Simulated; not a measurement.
InCl (Cmcm) from a database of computed structures, relaxed with r2SCAN+rVV10 in a PAW code. It is orthorhombic, Cmcm (No. 63); a = 4.190 Å, b = 12.117 Å, c = 4.432 Å in the conventional setting, 28.13 Å³ an atom. Around In lie 5 Cl at 2.81–3.12 Å; around Cl lie 5 In at 2.81–3.12 Å.

The axes x, y and z are those of this cell:
```
In Cl
1.0
     2.09480   -6.05860    0.00000
     2.09480    6.05860    0.00000
     0.00000    0.00000    4.43211
In Cl
2 2
Direct
  0.39257 0.60743 0.75000
  0.60743 0.39257 0.25000
  0.83961 0.16039 0.25000
  0.16039 0.83961 0.75000
```

Unstrained: PBE gives an indirect gap of 1.025 eV, from Γ–Σ₀ (0.93 of the way from Γ) to k = (1/2, 1/2, 1/3); the least direct gap is 1.172 eV at Γ–Σ₀ (0.80 of the way from Γ). A second conduction valley, at Γ–Σ₀ (0.80 of the way from Γ), lies only 24 meV higher, so their order isn't settled. r2SCAN gives an indirect gap of 1.190 eV, from Γ–Σ₀ (0.93 of the way from Γ) to Γ–Σ₀ (0.80 of the way from Γ); the least direct gap is 1.316 eV at Γ–Σ₀ (0.80 of the way from Γ). A second conduction valley, at k = (1/2, 1/2, 1/3), lies only 19 meV higher, so their order isn't settled. The HSE06 gap is indirect, 1.434 eV (Γ–Σ₀ (0.93 of the way from Γ) to k = (1/2, 1/2, 1/3)), below the direct gap of 1.590 eV at Γ–Σ₀ (0.80 of the way from Γ). A second conduction valley, at Γ–Σ₀ (0.80 of the way from Γ), lies only 30 meV higher, so their order isn't settled. Meshes: PBE 6×6×6, r2SCAN 6×6×6, HSE06 4×4×4. Strains are changes of length per length, and xy shears are angles. After each strain the atoms were relaxed again with r2SCAN+rVV10 within the symmetry that the strain leaves, so tilts or polar shifts that break it weren't tested; points keep the names that they have in the unstrained zone. The values are computed, spin-unpolarised, and not measurements.

Problem. Estimate what biaxial -2.47 % in x and y, z held does to the gap.

Solution. PBE: the gap goes from 1.025 to 0.755 eV (-0.270 eV); the edges go from Γ–Σ₀ (0.93) → (1/2, 1/2, 1/3) to Γ–Σ₀ (0.94) → Γ–Σ₀ (0.74). r2SCAN: the gap goes from 1.190 to 0.878 eV (-0.312 eV); the edges go from Γ–Σ₀ (0.93) → Γ–Σ₀ (0.80) to Γ–Σ₀ (0.94) → Γ–Σ₀ (0.74). HSE06: the gap goes from 1.434 to 1.124 eV (-0.310 eV); the edges go from Γ–Σ₀ (0.93) → (1/2, 1/2, 1/3) to Γ–Σ₀ (0.94) → Γ–Σ₀ (0.74).

Problem. Apply uniaxial -1.33 % along x, other directions held. How far does the gap move, against the unstrained cell?

Solution. PBE: the gap goes from 1.025 to 0.943 eV (-0.082 eV); the edges go from Γ–Σ₀ (0.93) → (1/2, 1/2, 1/3) to Γ–Σ₀ (0.93) → Γ–Σ₀ (0.75). r2SCAN: the gap goes from 1.190 to 1.079 eV (-0.111 eV); the edges go from Γ–Σ₀ (0.93) → Γ–Σ₀ (0.80) to Γ–Σ₀ (0.93) → Γ–Σ₀ (0.75). HSE06: the gap goes from 1.434 to 1.346 eV (-0.088 eV); the edges go from Γ–Σ₀ (0.93) → (1/2, 1/2, 1/3) to Γ–Σ₀ (0.93) → Γ–Σ₀ (0.75).

Problem. Estimate what uniaxial -5.69 % along y, other directions held does to the gap.

Solution. PBE: the gap goes from 1.025 to 0.704 eV (-0.321 eV); the edges go from Γ–Σ₀ (0.93) → (1/2, 1/2, 1/3) to Γ–Σ₀ (0.96) → (-1/2, -1/2, 0.312). r2SCAN: the gap goes from 1.190 to 0.855 eV (-0.335 eV); the edges go from Γ–Σ₀ (0.93) → Γ–Σ₀ (0.80) to Γ–Σ₀ (0.96) → (-1/2, -1/2, 0.312). HSE06: the gap goes from 1.434 to 1.053 eV (-0.381 eV); the edges go from Γ–Σ₀ (0.93) → (1/2, 1/2, 1/3) to Γ–Σ₀ (0.96) → (-1/2, -1/2, 0.312).

Problem. Estimate what xy shear, engineering strain (angle) +0.32 % does to the gap.

Solution. PBE: the gap goes from 1.025 to 1.025 eV (0.000 eV); the edges go from Γ–Σ₀ (0.93) → (1/2, 1/2, 1/3) to (0.268, 0.253, 0) → (1/2, 1/2, 1/3). r2SCAN: the gap goes from 1.190 to 1.189 eV (-0.001 eV); the edges go from Γ–Σ₀ (0.93) → Γ–Σ₀ (0.80) to (0.268, 0.253, 0) → Γ–Σ₀ (0.80). HSE06: the gap goes from 1.434 to 1.434 eV (0.000 eV); the edges go from Γ–Σ₀ (0.93) → (1/2, 1/2, 1/3) to (0.268, 0.253, 0) → (1/2, 1/2, 1/3).

No spin-orbit coupling is included; it can move band edges with weight on the heavy atoms by tenths of an eV.

Where an edge lies off the special points, it is a point of the mesh or the k point where a search put PBE's edge or least direct gap, reused for the other functionals, whose own edges may lie a little apart.

Coordinates of k points refer to the reciprocal vectors of the primitive cell of the runs.

The meshes of the hybrids are coarse, so their gaps aren't converged to the digits shown.

Wall-clock times with 4 atoms in the input: PBE single point (5 runs), 2.6 to 5.2 s each; r2SCAN single point (5 runs), 5.5 to 9.9 s each; HSE06 single point (5 runs), 71 s to 2.1 min each. They ran on 4 threads of Arm Neoverse V2. Launch command: `dft run input.yaml --threads 4 --pin off --max-ram 4608MiB --backend cpu --events-out ev --progress --plain --runs-dir out`. The times give a sense of scale, and aren't a controlled comparison. The hosts were shared, so the times are rough. The program was a development build.
